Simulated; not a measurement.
# NbN (P-6m2): one cell, many starting occupations, part 3 of 4

Aim: start the open shells of NbN (P-6m2) from different occupation matrices at one fixed cell, and see in which states the SCF ends. Cell and atoms stay fixed.

DFT LDA without U, plane waves, PAW. The steps go on from the part before.

### Step 5. Random orbitals: fully mixed, first filling

Input file input.yaml:

```yaml
crystal:
  lattice:
    - [2.93999649, 0.0, 0.0]
    - [-1.46999825, 2.54611165, 0.0]
    - [0.0, 0.0, 2.7899986]
  atoms:
    - { symbol: Nb, position: [0.0, 0.0, 0.5], spin: 2.0 }
    - { symbol: "N", position: [0.6666666667, 0.3333333333, 0.0] }
basis:
  ecutwfc: 420
  ecutrho_ratio: 4
kpoints:
  mp_grid: { grid: [7, 7, 7] }
hamiltonian:
  xc: lda
  hubbard:
    sites:
      - { site: 0, l: d, u_eff: 0.0, starting_ns: [{ spin: up, occupation_matrix: s0up }, { spin: down, occupation_matrix: s0down }] }
    occupation_matrices:
      s0up:
        matrix:
          - [0.45125, -0.20032, 0.03657, 0.00646, 0.42685]
          - [-0.20032, 0.49737, 0.04839, -0.42762, -0.0171]
          - [0.03657, 0.04839, 0.03422, -0.07169, 0.06702]
          - [0.00646, -0.42762, -0.07169, 0.48924, -0.19379]
          - [0.42685, -0.0171, 0.06702, -0.19379, 0.52792]
      s0down:
        matrix:
          - [0.02, 0.0, 0.0, 0.0, 0.0]
          - [0.0, 0.02, 0.0, 0.0, 0.0]
          - [0.0, 0.0, 0.02, 0.0, 0.0]
          - [0.0, 0.0, 0.0, 0.02, 0.0]
          - [0.0, 0.0, 0.0, 0.0, 0.02]
    ns_hold: until_converged
scf:
  occupations: { method: gaussian, width: 0.05 }
  lower_state_search: "off"
  max_iter: 150
output:
  forces: true
  stress: true
  eigenvalues: true
  populations: true
  hubbard: { sites: [{ site: 0, l: d }] }
  write_density: true
  write_potential: true
  elf: true
  volumetric_format: npy
magnetization:
  spin_polarized: true
```

The typed matrices are held until the SCF converges, then released.

Started as:

```bash
> dft run input.yaml --threads 2 --pin off --max-ram 3072MiB --backend cpu --events-out ev --progress --plain --runs-dir out
```

Output (excerpt; [...] marks lines left out):

```text
Warning: crystal.symmetry: narrowed to the stabiliser of the occupation matrices — unitary ops 12 → 1; lowered by the specified shell (site 0, l: d); largest admitted image defect 2.2e-16, smallest excluded 3.6e-1 — at a splitting's scale: the group the occupation matrices' own texture admits
Warning: RAYON_NUM_THREADS=2 ignored (pool sized by the plan → 2); use --threads N
Nb: projections on atomic orbitals take those of the free atom [Ar 3d10] 4s2 4p6 4d4 5s1, of charge +0.00 (hamiltonian.pseudopotentials.projection_atoms); the dataset's partial waves leave at most 4.9e-6 of an orbital's norm unspanned inside its sphere
N: projections on atomic orbitals take those of the free atom [He] 2s2 2p3, of charge +0.00 (hamiltonian.pseudopotentials.projection_atoms); the dataset's partial waves leave at most 9.3e-9 of an orbital's norm unspanned inside its sphere
[...]
WARN: the starting moments were not kept: the SCF closed with an absolute magnetisation of 1.4e-6 μB, where they sum to 2 μB in size (1 site). That is at most 0.1 of that sum. Measured as dr2_m measures the in/out step, that magnetisation stands 5.1e-13 eV from none, at or under the [...]
WARN: hamiltonian.hubbard: on 2 of 2 specified blocks the occupation matrix of this SCF's result fails the test of the specified filling. At site 0 ↑ (sites count from 0 in the list of atoms of the cell that this SCF solves) the least filled combination of the orbitals specified full has [...]
--- Löwdin populations: 2 sites ---
  site symbol       q [e]    m [muB]
     0     Nb     12.3651     0.0000
     1      N      5.5619    -0.0000
  spilling = 0.004058 (of n_electrons = 18.000000)
--- Occupation matrices: 1 shell (run DFT+U table (all-electron-ortho-atomic); ε = 2.00e-2, provisional) ---
  Nb0 d_4D: site group D3h (-6m2)
  Nb0 d_4D up     Tr n = 1.9853  λ = 0.304 0.304 0.436 0.436 0.507  [2× xz 0.50 E''(1.00) | 2× x2-y2 0.50 E'(1.00) | z2 1.00 A1'(1.00)]
  Nb0 d_4D dn     Tr n = 1.9853  λ = 0.304 0.304 0.436 0.436 0.507  [2× xz 0.50 E''(1.00) | 2× x2-y2 0.50 E'(1.00) | z2 1.00 A1'(1.00)]
  specified occupation → Nb0 d_4D up: matrix, ‖Δ‖_F = 1.0185, Tr Δ = +0.0147, displaced = 1.1044, d_λ = 0.9131; orbital distance = 1.2504
  specified occupation → Nb0 d_4D dn: matrix, ‖Δ‖_F = 0.8622, Tr Δ = -1.8853, displaced = 0.9427, d_λ = 0.8622; orbital distance = 0.0000
  Tr n, λ and their labels are of the run-group-symmetrised matrices; stabiliser: 24 of 24 elements of G0×{1,Θ} (closed), max defect 6.6e-7 at τ = 4.2e-3
```

It took 22 s on 2 threads of Arm Neoverse V2, shared host; peak memory 0.41 GiB.

End state: no gap, pressure 2.6 GPa, no moment over 0.05 μB in any sphere, largest force component 0.00 eV/Å, 1 symmetry operation imposed. The program reports that the typed filling wasn't kept.

How the shells are filled (orbitals counted by the eigenvalues of the occupation matrices):

```csv
shell,channel,electrons,over 0.8,0.2 to 0.8,under 0.2
Nb 4d (atom 1),up,1.99,0,5,0
Nb 4d (atom 1),down,1.99,0,5,0
```

Density in a lattice plane of the grid's cell (edges 2.94 and 2.79 Å, at 0.000 of the third edge), which holds Nb.

Ten even steps from ' ' (0.29 e/Å³) to '@' (5.11 e/Å³):
```
                                                
                                                
......                                      ....
----::....                              ....::--
**++++==::..                          ..::==++++
@@%%##**==--..                      ..--==**##%%
@@@@@@%%**==::..                  ..::==**%%@@@@
@@@@@@@@##++--..                  ..--++##@@@@@@
%%@@@@@@%%**--::                  ::--**%%@@@@@@
@@@@@@@@##++--..                  ..--++##@@@@@@
@@@@@@%%**==::..                  ..::==**%%@@@@
@@%%##**==--..                      ..--==**##%%
**++++==::..                          ..::==++++
----::....                              ....::--
......                                      ....
                                                
                                                
                                                
```
Columns run along the first of these edges and rows up along the second, over one cell in 24 and 18 even steps from the bottom left corner. Atoms in the plane (fractional): Nb at (1.00, 0.50).

ELF in the same plane.

Ten even steps from ' ' (0.04) to '@' (0.80):
```
::::::::::::--++**####%%%%%%####**++--::::::::::
----::::::::::--++**##########**++--::::::::::--
++++==--::....::--==++******++==--::....::--==++
%%%%##++==::....::--==++++++==--::....::==++##%%
@@@@@@%%**==::....::::------::::....::==**%%@@@@
@@@@@@@@%%##==--....::::::::::....--==##%%@@@@@@
**####%%@@%%**==::::::::::::::::::==**%%@@%%####
::==++%%@@@@##++--::::::::::::::--++##@@@@%%++==
  ..==##@@@@%%**--::::::::::::::--**%%@@@@##==..
::==++%%@@@@##++--::::::::::::::--++##@@@@%%++==
**####%%@@%%**==::::::::::::::::::==**%%@@%%####
@@@@@@@@%%##==--....::::::::::....--==##%%@@@@@@
@@@@@@%%**==::....::::------::::....::==**%%@@@@
%%%%##++==::....::--==++++++==--::....::==++##%%
++++==--::....::--==++******++==--::....::--==++
----::::::::::--++**##########**++--::::::::::--
::::::::::::--++**####%%%%%%####**++--::::::::::
::::::::::--==++**##%%%%%%%%%%##**++==--::::::::
```
Columns run along the first of these edges and rows up along the second, over one cell in 24 and 18 even steps from the bottom left corner. Atoms in the plane (fractional): Nb at (1.00, 0.50).

Both are smooth fields of the valence electrons: close to the nuclei they are not physical.

Outside the cores ELF peaks at 0.83 in the shell around N, 0.7 Å from N; 0.73 between the atoms, 1.7 Å from Nb.

ELF in the plane through atom 1 (Nb) and two of its nearest N neighbours, 7.2 Å on a side, that atom in the middle and its first bond to the right.

Values, 10 rows by 13 columns:
```
0.64 0.52 0.26 0.68 0.77 0.43 0.16 0.30 0.20 0.08 0.11 0.24 0.76
0.09 0.17 0.50 0.71 0.46 0.19 0.75 0.79 0.50 0.10 0.28 0.31 0.76
0.09 0.11 0.71 0.33 0.75 0.32 0.71 0.30 0.75 0.27 0.61 0.52 0.10
0.44 0.67 0.25 0.26 0.26 0.23 0.33 0.44 0.20 0.19 0.29 0.13 0.06
0.24 0.31 0.12 0.10 0.11 0.69 0.67 0.69 0.28 0.78 0.68 0.64 0.18
0.80 0.69 0.16 0.17 0.22 0.70 0.67 0.69 0.34 0.79 0.70 0.63 0.23
0.19 0.76 0.36 0.45 0.70 0.21 0.10 0.21 0.26 0.29 0.18 0.15 0.44
0.48 0.39 0.14 0.26 0.21 0.07 0.09 0.09 0.74 0.33 0.71 0.37 0.64
0.77 0.20 0.72 0.69 0.77 0.25 0.33 0.42 0.54 0.71 0.50 0.33 0.78
0.76 0.27 0.78 0.59 0.79 0.28 0.39 0.55 0.18 0.11 0.19 0.52 0.65
```
Atoms in the plane (Å from the middle): N (-3.5, -1.1), N (-1.7, -3.2), Nb (-1.8, 2.2), Nb (0.0, 0.0), N (0.4, 2.2), Nb (1.8, -2.2), N (2.2, 0.0).

### Step 6. Random orbitals: drawn by pairs, first filling

Edit input.yaml of step 5 so:

```diff
@@ -21,7 +21,7 @@
         matrix:
-          - [0.45125, -0.20032, 0.03657, 0.00646, 0.42685]
-          - [-0.20032, 0.49737, 0.04839, -0.42762, -0.0171]
-          - [0.03657, 0.04839, 0.03422, -0.07169, 0.06702]
-          - [0.00646, -0.42762, -0.07169, 0.48924, -0.19379]
-          - [0.42685, -0.0171, 0.06702, -0.19379, 0.52792]
+          - [0.73413, 0.0, 0.41042, 0.0, 0.0]
+          - [0.0, 0.73413, 0.0, 0.0, 0.41042]
+          - [0.41042, 0.0, 0.25587, 0.0, 0.0]
+          - [0.0, 0.0, 0.0, 0.02, 0.0]
+          - [0.0, 0.41042, 0.0, 0.0, 0.25587]
       s0down:
@@ -33,3 +33,3 @@
           - [0.0, 0.0, 0.0, 0.0, 0.02]
-    ns_hold: until_converged
+    ns_hold: { iters: 5 }
 scf:
@@ -44,6 +44,2 @@
   hubbard: { sites: [{ site: 0, l: d }] }
-  write_density: true
-  write_potential: true
-  elf: true
-  volumetric_format: npy
 magnetization:
```

The typed matrices are held for 5 cycles.

Started as:

```bash
> dft run input.yaml --threads 2 --pin off --max-ram 3072MiB --backend cpu --events-out ev --progress --plain --runs-dir out
```

Output (excerpt; [...] marks lines left out):

```text
Warning: crystal.symmetry: narrowed to the stabiliser of the occupation matrices — unitary ops 12 → 2; lowered by the specified shell (site 0, l: d); largest admitted image defect 1.6e-9, smallest excluded 5.1e-1 — at a splitting's scale: the group the occupation matrices' own texture admits
Warning: RAYON_NUM_THREADS=2 ignored (pool sized by the plan → 2); use --threads N
Nb: projections on atomic orbitals take those of the free atom [Ar 3d10] 4s2 4p6 4d4 5s1, of charge +0.00 (hamiltonian.pseudopotentials.projection_atoms); the dataset's partial waves leave at most 4.9e-6 of an orbital's norm unspanned inside its sphere
N: projections on atomic orbitals take those of the free atom [He] 2s2 2p3, of charge +0.00 (hamiltonian.pseudopotentials.projection_atoms); the dataset's partial waves leave at most 9.3e-9 of an orbital's norm unspanned inside its sphere
[...]
WARN: the starting moments were not kept: the SCF closed with an absolute magnetisation of 1.3e-6 μB, where they sum to 2 μB in size (1 site). That is at most 0.1 of that sum. Measured as dr2_m measures the in/out step, that magnetisation stands 4.2e-13 eV from none, at or under the [...]
WARN: hamiltonian.hubbard: on 2 of 2 specified blocks the occupation matrix of this SCF's result fails the test of the specified filling. At site 0 ↑ (sites count from 0 in the list of atoms of the cell that this SCF solves) the least filled combination of the orbitals specified full has [...]
--- Löwdin populations: 2 sites ---
  site symbol       q [e]    m [muB]
     0     Nb     12.3651     0.0000
     1      N      5.5619    -0.0000
  spilling = 0.004058 (of n_electrons = 18.000000)
--- Occupation matrices: 1 shell (run DFT+U table (all-electron-ortho-atomic); ε = 2.00e-2, provisional) ---
  Nb0 d_4D: site group D3h (-6m2)
  Nb0 d_4D up     Tr n = 1.9853  λ = 0.304 0.304 0.436 0.436 0.507  [2× xz 0.50 E''(1.00) | 2× x2-y2 0.50 E'(1.00) | z2 1.00 A1'(1.00)]
  Nb0 d_4D dn     Tr n = 1.9853  λ = 0.304 0.304 0.436 0.436 0.507  [2× xz 0.50 E''(1.00) | 2× x2-y2 0.50 E'(1.00) | z2 1.00 A1'(1.00)]
  specified occupation → Nb0 d_4D up: matrix, ‖Δ‖_F = 1.0574, Tr Δ = +0.0147, displaced = 1.1520, d_λ = 0.9131; orbital distance = 1.3222
  specified occupation → Nb0 d_4D dn: matrix, ‖Δ‖_F = 0.8622, Tr Δ = -1.8853, displaced = 0.9427, d_λ = 0.8622; orbital distance = 0.0000
  Tr n, λ and their labels are of the run-group-symmetrised matrices; stabiliser: 24 of 24 elements of G0×{1,Θ} (closed), max defect 6.1e-7 at τ = 4.2e-3
```

It took 7.1 s on 2 threads of Arm Neoverse V2, shared host; peak memory 0.34 GiB.

End state: no gap, pressure 2.6 GPa, no moment over 0.05 μB in any sphere, largest force component 0.00 eV/Å, 2 symmetry operations imposed. The program reports that the typed filling wasn't kept.

How the shells are filled (orbitals counted by the eigenvalues of the occupation matrices):

```csv
shell,channel,electrons,over 0.8,0.2 to 0.8,under 0.2
Nb 4d (atom 1),up,1.99,0,5,0
Nb 4d (atom 1),down,1.99,0,5,0
```

[end of part 3 of 4]
